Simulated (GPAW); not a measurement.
# La (P6_3/mmc) in GPAW: relaxation of cell and atoms with r2SCAN+D3(BJ)

Aim: the relaxation of cell and atoms of La with r2SCAN+D3(BJ).

Everything below comes from runs of GPAW 26.7.0. Logs are shortened: lines on timing, memory, paths and dates and some standing lists are left out, and cuts for length are marked. The log counts tension as positive stress, the text compression.

**1. The structure**

It takes space group P6_3/mmc (No. 194, hexagonal). Conventional cell: a = 3.750 Å, b = 3.750 Å, c = 6.070 Å, α = 90.00°, β = 90.00°, γ = 120.00°. La (site symmetry -6m2) is surrounded by 12 La at 3.73 to 3.75 Å.

This isn't the form of La at room conditions, which is double hcp.

**2. Relaxation of cell and atoms, r2SCAN+D3(BJ)**

run.py

```python
from ase import Atoms
from ase.calculators.mixing import SumCalculator
from ase.filters import FrechetCellFilter
from ase.io import write
from ase.optimize import BFGS
from dftd3.ase import DFTD3
from gpaw import GPAW, PW

atoms = Atoms(['La', 'La'],
              cell=[[3.75, 0.0, 0.0],
                    [-1.875, 3.2475952642, 0.0],
                    [0.0, 0.0, 6.07]],
              scaled_positions=[[0.6666666667, 0.3333333333, 0.75],
                                [0.3333333333, 0.6666666667, 0.25]],
              pbc=True)

calc = GPAW(mode=PW(800),
            xc='MGGA_X_R2SCAN+MGGA_C_R2SCAN',
            kpts={'size': (6, 6, 3), 'gamma': True},
            occupations={'name': 'fermi-dirac', 'width': 0.05},
            nbands=28,
            convergence={'density': 1e-05, 'energy': 1e-05},
            maxiter=150,
            txt='gpaw.txt')
atoms.calc = SumCalculator([calc, DFTD3(method='r2scan', damping='d3bj')])
opt = BFGS(FrechetCellFilter(atoms), trajectory='relax.traj', logfile='-')
done = opt.run(fmax=0.05, steps=40)
calc.write('gs.gpw')
write('result.traj', atoms)
print('Converged:', done)
print('Cell:', atoms.cell.cellpar().round(4))
print('Volume:', round(atoms.get_volume(), 4))
print(atoms.get_scaled_positions().round(5))
```

Potentials or basis: GPAW PAW data sets (gpaw-data 1.2.1), pw.

Started as:

```console
OMP_NUM_THREADS=1 python run.py
```

gpaw.txt:

```text
__  _  _
 | _ |_)|_||  |
 |__||  | ||/\| - 26.7.0

Input parameters:
  mode=PW(ecut=800.0),
  convergence={'density': 1e-05, 'energy': 1e-05},
  kpts=MonkhorstPack(size=(6, 6, 3), gamma=True),
  maxiter=150,
  nbands=28,
  occupations=Occupations(name='fermi-dirac', width=0.05),
  xc=XC(name='MGGA_X_R2SCAN+MGGA_C_R2SCAN')

Diagonalizing LCAO Hamiltonian
Converting LCAO to pw mode

           La

        La

Atoms  # Å, Bohr magnetons
|   | symbol |         x |        y |        z |    initial magnetic moments |
|---|--------|-----------|----------|----------|-----------------------------|
| 0 |     La |  1.875000 | 1.082532 | 4.552500 | ( 0.0000,  0.0000,  0.0000) |
| 1 |     La | -0.000000 | 2.165064 | 1.517500 | ( 0.0000,  0.0000,  0.0000) |

Unit cell  # Å
| periodic |         x |        y |        z |  lengths |     angles |
|----------|-----------|----------|----------|----------|------------|
|      yes |  3.750000 | 0.000000 | 0.000000 | 3.750000 |  90.000000 |
|      yes | -1.875000 | 3.247595 | 0.000000 | 3.750000 |  90.000000 |
|      yes |  0.000000 | 0.000000 | 6.070000 | 6.070000 | 120.000000 |

Number of symmetries: 12
Symmetry operations  # r_c * U_cc + t_c -> r_c
|    | kind |            matrix            |
|----|------|------------------------------|
|  0 |  σ   |  1, 1, 0,  0,-1, 0,  0, 0, 1 |
|  1 |  S6  |  1, 1, 0, -1, 0, 0,  0, 0,-1 |
|  2 |  E   |  1, 0, 0,  0, 1, 0,  0, 0, 1 |
|  3 |  C2  |  1, 0, 0, -1,-1, 0,  0, 0,-1 |
|  4 |  C2  |  0, 1, 0,  1, 0, 0,  0, 0,-1 |
|  5 |  C3  |  0, 1, 0, -1,-1, 0,  0, 0, 1 |
|  6 |  S6  |  0,-1, 0,  1, 1, 0,  0, 0,-1 |
|  7 |  σ   |  0,-1, 0, -1, 0, 0,  0, 0, 1 |
[... 154 lines left out ...]
|          2 |        -8.129 |     2.000 |
|          3 |        -6.855 |     2.000 |
|          4 |        -6.855 |     2.000 |
|          5 |        -6.666 |     2.000 |
|          6 |        -6.666 |     2.000 |
|          7 |        -6.631 |     2.000 |
[... 8 lines left out ...]
|         16 |        11.865 |     0.000 |
|         17 |        11.865 |     0.000 |
|        ... |               |           |
|         27 |        13.406 |     0.000 |

No gap
No difference between direct/indirect transitions

Stress tensor  # eV/Ang^3
|         x |         y |        z |
|-----------|-----------|----------|
| -0.006273 |  0.000000 | 0.000000 |
|  0.000000 | -0.006273 | 0.000000 |
|  0.000000 |  0.000000 | 0.002042 |

Forces  # eV/Ang
|       x |        y |        z |
|---------|----------|----------|
| 0.00000 | -0.00000 |  0.00010 |  # La   0
| 0.00000 |  0.00000 | -0.00010 |  # La   1

Interpolating wave functions to new cell

           La

        La

Atoms  # Å, Bohr magnetons
|   | symbol |         x |        y |        z |    initial magnetic moments |
|---|--------|-----------|----------|----------|-----------------------------|
| 0 |     La |  1.875439 | 1.082785 | 4.543573 | ( 0.0000,  0.0000,  0.0000) |
| 1 |     La | -0.000000 | 2.165571 | 1.514522 | ( 0.0000,  0.0000,  0.0000) |

Unit cell  # Å
| periodic |         x |         y |         z |  lengths |     angles |
|----------|-----------|-----------|-----------|----------|------------|
|      yes |  3.750878 |  0.000000 |  0.000000 | 3.750878 |  90.000000 |
|      yes | -1.875439 |  3.248356 | -0.000000 | 3.750878 |  90.000000 |
|      yes |  0.000000 | -0.000000 |  6.058095 | 6.058095 | 120.000000 |

Number of symmetries: 12
Symmetry operations  # r_c * U_cc + t_c -> r_c
|    | kind |            matrix            |
|----|------|------------------------------|
|  0 |  σ   |  1, 1, 0,  0,-1, 0,  0, 0, 1 |
|  1 |  S6  |  1, 1, 0, -1, 0, 0,  0, 0,-1 |
|  2 |  E   |  1, 0, 0,  0, 1, 0,  0, 0, 1 |
|  3 |  C2  |  1, 0, 0, -1,-1, 0,  0, 0,-1 |
|  4 |  C2  |  0, 1, 0,  1, 0, 0,  0, 0,-1 |
|  5 |  C3  |  0, 1, 0, -1,-1, 0,  0, 0, 1 |
|  6 |  S6  |  0,-1, 0,  1, 1, 0,  0, 0,-1 |
|  7 |  σ   |  0,-1, 0, -1, 0, 0,  0, 0, 1 |
|  8 |  σ   | -1, 0, 0,  1, 1, 0,  0, 0, 1 |
|  9 |  i   | -1, 0, 0,  0,-1, 0,  0, 0,-1 |
| 10 |  C3  | -1,-1, 0,  1, 0, 0,  0, 0, 1 |
| 11 |  C2  | -1,-1, 0,  0, 1, 0,  0, 0,-1 |
[... 170 lines left out ...]
No gap
No difference between direct/indirect transitions

Stress tensor  # eV/Ang^3
|         x |         y |         z |
|-----------|-----------|-----------|
| -0.006385 |  0.000000 |  0.000000 |
|  0.000000 | -0.006385 | -0.000000 |
|  0.000000 | -0.000000 |  0.001470 |

Forces  # eV/Ang
|        x |       y |        z |
|----------|---------|----------|
| -0.00000 | 0.00000 |  0.00011 |  # La   0
|  0.00000 | 0.00000 | -0.00011 |  # La   1

Interpolating wave functions to new cell

           La

        La

Atoms  # Å, Bohr magnetons
|   | symbol |         x |        y |        z |    initial magnetic moments |
|---|--------|-----------|----------|----------|-----------------------------|
| 0 |     La |  1.882355 | 1.086778 | 4.427772 | ( 0.0000,  0.0000,  0.0000) |
| 1 |     La | -0.000000 | 2.173557 | 1.475894 | ( 0.0000,  0.0000,  0.0000) |

Unit cell  # Å
| periodic |         x |        y |        z |  lengths |     angles |
|----------|-----------|----------|----------|----------|------------|
|      yes |  3.764711 | 0.000000 | 0.000000 | 3.764711 |  90.000000 |
|      yes | -1.882355 | 3.260335 | 0.000000 | 3.764711 |  90.000000 |
|      yes |  0.000000 | 0.000000 | 5.903666 | 5.903666 | 120.000000 |
[... 649 lines left out ...]
           La

        La

Atoms  # Å, Bohr magnetons
|   | symbol |         x |        y |        z |    initial magnetic moments |
|---|--------|-----------|----------|----------|-----------------------------|
| 0 |     La |  1.897120 | 1.095303 | 4.379448 | ( 0.0000,  0.0000,  0.0000) |
| 1 |     La | -0.000000 | 2.190606 | 1.459780 | ( 0.0000,  0.0000,  0.0000) |

Unit cell  # Å
| periodic |         x |        y |         z |  lengths |     angles |
|----------|-----------|----------|-----------|----------|------------|
|      yes |  3.794240 | 0.000000 | -0.000000 | 3.794240 |  90.000000 |
|      yes | -1.897120 | 3.285909 |  0.000000 | 3.794240 |  90.000000 |
|      yes | -0.000000 | 0.000000 |  5.839228 | 5.839228 | 120.000000 |

Number of symmetries: 12
Symmetry operations  # r_c * U_cc + t_c -> r_c
|    | kind |            matrix            |
|----|------|------------------------------|
|  0 |  σ   |  1, 1, 0,  0,-1, 0,  0, 0, 1 |
|  1 |  S6  |  1, 1, 0, -1, 0, 0,  0, 0,-1 |
|  2 |  E   |  1, 0, 0,  0, 1, 0,  0, 0, 1 |
|  3 |  C2  |  1, 0, 0, -1,-1, 0,  0, 0,-1 |
|  4 |  C2  |  0, 1, 0,  1, 0, 0,  0, 0,-1 |
|  5 |  C3  |  0, 1, 0, -1,-1, 0,  0, 0, 1 |
|  6 |  S6  |  0,-1, 0,  1, 1, 0,  0, 0,-1 |
|  7 |  σ   |  0,-1, 0, -1, 0, 0,  0, 0, 1 |
|  8 |  σ   | -1, 0, 0,  1, 1, 0,  0, 0, 1 |
|  9 |  i   | -1, 0, 0,  0,-1, 0,  0, 0,-1 |
| 10 |  C3  | -1,-1, 0,  1, 0, 0,  0, 0, 1 |
| 11 |  C2  | -1,-1, 0,  0, 1, 0,  0, 0,-1 |
[... 187 lines left out ...]
           La

        La

Atoms  # Å, Bohr magnetons
|   | symbol |         x |        y |        z |    initial magnetic moments |
|---|--------|-----------|----------|----------|-----------------------------|
| 0 |     La |  1.901648 | 1.097917 | 4.393617 | ( 0.0000,  0.0000,  0.0000) |
| 1 |     La | -0.000000 | 2.195834 | 1.464521 | ( 0.0000,  0.0000,  0.0000) |

Unit cell  # Å
| periodic |         x |        y |         z |  lengths |     angles |
|----------|-----------|----------|-----------|----------|------------|
|      yes |  3.803297 | 0.000000 | -0.000000 | 3.803297 |  90.000000 |
|      yes | -1.901648 | 3.293751 |  0.000000 | 3.803297 |  90.000000 |
|      yes | -0.000000 | 0.000000 |  5.858138 | 5.858138 | 120.000000 |

Number of symmetries: 12
Symmetry operations  # r_c * U_cc + t_c -> r_c
|    | kind |            matrix            |
|----|------|------------------------------|
|  0 |  σ   |  1, 1, 0,  0,-1, 0,  0, 0, 1 |
|  1 |  S6  |  1, 1, 0, -1, 0, 0,  0, 0,-1 |
|  2 |  E   |  1, 0, 0,  0, 1, 0,  0, 0, 1 |
|  3 |  C2  |  1, 0, 0, -1,-1, 0,  0, 0,-1 |
|  4 |  C2  |  0, 1, 0,  1, 0, 0,  0, 0,-1 |
|  5 |  C3  |  0, 1, 0, -1,-1, 0,  0, 0, 1 |
|  6 |  S6  |  0,-1, 0,  1, 1, 0,  0, 0,-1 |
|  7 |  σ   |  0,-1, 0, -1, 0, 0,  0, 0, 1 |
|  8 |  σ   | -1, 0, 0,  1, 1, 0,  0, 0, 1 |
|  9 |  i   | -1, 0, 0,  0,-1, 0,  0, 0,-1 |
| 10 |  C3  | -1,-1, 0,  1, 0, 0,  0, 0, 1 |
| 11 |  C2  | -1,-1, 0,  0, 1, 0,  0, 0,-1 |
[... 173 lines left out ...]
Stress tensor  # eV/Ang^3
|         x |         y |         z |
|-----------|-----------|-----------|
| -0.005488 |  0.000000 | -0.000000 |
|  0.000000 | -0.005488 | -0.000000 |
| -0.000000 | -0.000000 | -0.005751 |

Forces  # eV/Ang
|        x |        y |        z |
|----------|----------|----------|
| -0.00000 | -0.00000 | -0.00041 |  # La   0
|  0.00000 |  0.00000 |  0.00041 |  # La   1

# Writing to gs.gpw (mode='')
```

Wall time 6.6 min (1 thread of Intel Xeon 6975P-C (Granite Rapids), shared host); peak memory 5.6 GiB.

What came out:

- Free energy: -39.3533 eV
- Relaxed volume: 36.69 Å³/atom
- Relaxed cell: a = 3.803 Å, b = 3.803 Å, c = 5.858 Å, α = 90.00°, β = 90.00°, γ = 120.00°
- Space group after relaxing (to 0.05 Å): P6_3/mmc (No. 194)
- Energy gained by relaxing: 6.6 meV/atom
- Ionic steps: 7
- Pressure after relaxing: 0.0 GPa
- Band gap on the k mesh: none (metal or under the smearing width)
- Dispersion energy per atom: -0.198 eV

The path:
| step | energy change (eV) | largest force (eV/Å) | pressure (GPa) | volume (Å³) |
| --- | --- | --- | --- | --- |
| 1 | 0.0000 | 0.0001 | -0.30 | 73.92 |
| 2 | -0.0011 | 0.0001 | -0.26 | 73.81 |
| 3 | -0.0091 | 0.0001 | 0.30 | 72.46 |
| 4 | -0.0102 | 0.0002 | 0.38 | 72.33 |
| 5 | -0.0116 | 0.0002 | 0.37 | 72.42 |
| 6 | -0.0127 | 0.0003 | 0.23 | 72.80 |
| 7 | -0.0131 | 0.0004 | 0.02 | 73.39 |

Final structure:
```
La
1.0
     3.80330    0.00000    0.00000
    -1.90165    3.29375    0.00000
     0.00000    0.00000    5.85814
La
2
Direct
  0.66667 0.33333 0.75000
  0.33333 0.66667 0.25000
```

Caveat: one-centre terms of the f shell are cut off; the real-space grid changes only in steps as the cell moves; the PAW data sets were made with another functional, which shifts forces and pressure a little; pairwise dispersion overbinds metals, which lowers pressure and volume. Spin-orbit coupling is left out, which matters for the levels of La.
